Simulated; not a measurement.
LaSiRu: relax at fixed volume, PBEsol + D3(BJ) (computed with an electronic-structure code, plane waves, PAW)

```
La Si Ru
1.0
     4.15254    0.00000    0.00000
     0.00000    4.15254    0.00000
     0.00000    0.00000    6.85747
La Si Ru
2 2 2
Direct
  0.50000 0.00000 0.67782
  0.00000 0.50000 0.32218
  0.50000 0.00000 0.17099
  0.00000 0.50000 0.82901
  0.00000 0.00000 0.00000
  0.50000 0.50000 0.00000
```

Launched as:

```bash
dft run input.yaml --threads 8 --pin off --max-ram 12288MiB --backend cpu --events-out ev --progress --plain --runs-dir out
```

Input file:

```yaml
crystal:
  lattice:
    - [4.1525392552, 0.0, 0.0]
    - [0.0, 4.1525392552, 0.0]
    - [0.0, 0.0, 6.8574710168]
  atoms:
    - { symbol: La, position: [0.5, 0.0, 0.6778169068] }
    - { symbol: La, position: [0.0, 0.5, 0.3221830932] }
    - { symbol: Si, position: [0.5, 0.0, 0.1709925901] }
    - { symbol: Si, position: [0.0, 0.5, 0.8290074099] }
    - { symbol: Ru, position: [0.0, 0.0, 0.0] }
    - { symbol: Ru, position: [0.5, 0.5, 0.0] }
basis:
  ecutwfc: 420
  ecutrho_ratio: 4
kpoints:
  mp_grid: { grid: [6, 6, 4] }
hamiltonian:
  xc: pbesol
  dispersion: d3bj
scf:
  occupations: { method: gaussian, width: 0.05 }
output:
  forces: true
  stress: true
  eigenvalues: true
relax:
  f_tol: 0.04
  max_steps: 40
  cell: { stress_tol: 0.4, fix: [volume] }
```

Output (shortened):

```
Engine: dft, aarch64-unknown-linux-gnu
Crystal: 6 atoms, lattice volume = 118.247 Å³
Basis set: ecut = 420 eV, 2279 PW (Γ), exchange–correlation on 60×60×96 points (8 copies of the dense FFT grid, shifted against one another)
Bands: 38, of which v1, the nominal top of the filled ones, is band 31 counted from 1 (30 counted from 0)
Symmetry: 16 space group operations
Space group: P4/nmm (ITA 129), of the structure as read, at distance tolerance 4.9e-5 Å
k-points: 30 of 144
Initial wavefunctions: pseudopotential atomic-orbital guess
Functional: x = pbesol(κ = 0.804, μ = 0.12345679012345678), c = pbesol(β = 0.046)
SCF iter   1: F=—  HF=-25206.316885 eV  |F-HF|=—  |Δ(HF+E_count)|=         —  Δρ=6.69e-3  dr2=1.24e-1  ethr=1.77e-3  ⟨swp⟩=6.6  Hψ=4746  notcnv=0
[…]
--- Forces (eV/Å), atoms counted from 1 ---
  atom   1  La    -0.00000000     0.00000000     0.01202425
  atom   2  La     0.00000000     0.00000000    -0.01202425
  atom   3  Si     0.00000000     0.00000000     0.01125031
  atom   4  Si    -0.00000000    -0.00000000    -0.01125031
  atom   5  Ru     0.00000000    -0.00000000     0.00000000
  atom   6  Ru    -0.00000000     0.00000000    -0.00000000
--- Stress (GPa, compression-positive) ---
        0.159291       0.000000      -0.000000
        0.000000       0.159291       0.000000
       -0.000000       0.000000       0.074873
  P = ⅓ Tr σ = 0.1312 GPa (1.312 kbar)
--- Relaxed structure (4 steps of the walk, 3 accepted, 1 SCFs on fresh bases) ---
  F+E_penalty+E_count = -25206.32553224 eV   max|allowed force component| = 1.202e-2 eV/Å   (the final SCF, on the basis selected at the relaxed cell)
  cell:  # Å, volume = 118.2474 Å³
    - [4.170245469162987, -7.535906094107301e-34, 1.2220388260714543e-33]
    - [-7.535906094107301e-34, 4.170245469162987, -1.8330582391071817e-34]
    - [2.0180654091819493e-33, -3.027098113772924e-34, 6.799363125999489]
  atoms:
    - { symbol: La, position: [0.49999999999999994, -2.512226830615497e-35, 0.672679198961651] }
    - { symbol: La, position: [-2.4639147761805836e-35, 0.49999999999999994, 0.327320801038349] }
    - { symbol: Si, position: [0.49999999999999994, -1.932482177396543e-36, 0.17407754628358169] }
    - { symbol: Si, position: [-1.2899318534121878e-34, 0.49999999999999994, 0.8259224537164183] }
    - { symbol: Ru, position: [9.42085061480811e-35, 2.7054750483551495e-35, -1.7553208935088217e-35] }
    - { symbol: Ru, position: [0.49999999999999994, 0.49999999999999994, 5.968091037929994e-35] }
```

In short: gap on the mesh zero (metallic on this mesh); pressure 0.1 GPa; dispersion energy -3.066 eV a cell; final cell a = 4.170 Å, b = 4.170 Å, c = 6.799 Å, α = 90.00°, β = 90.00°, γ = 90.00°.

Time: 8.2 s on 8 threads of Arm Neoverse V1, with other jobs on the host, peak memory 0.66 GiB.

Caveats: spin–orbit coupling is left out; the cell typed comes from this study's own search for zero pressure.
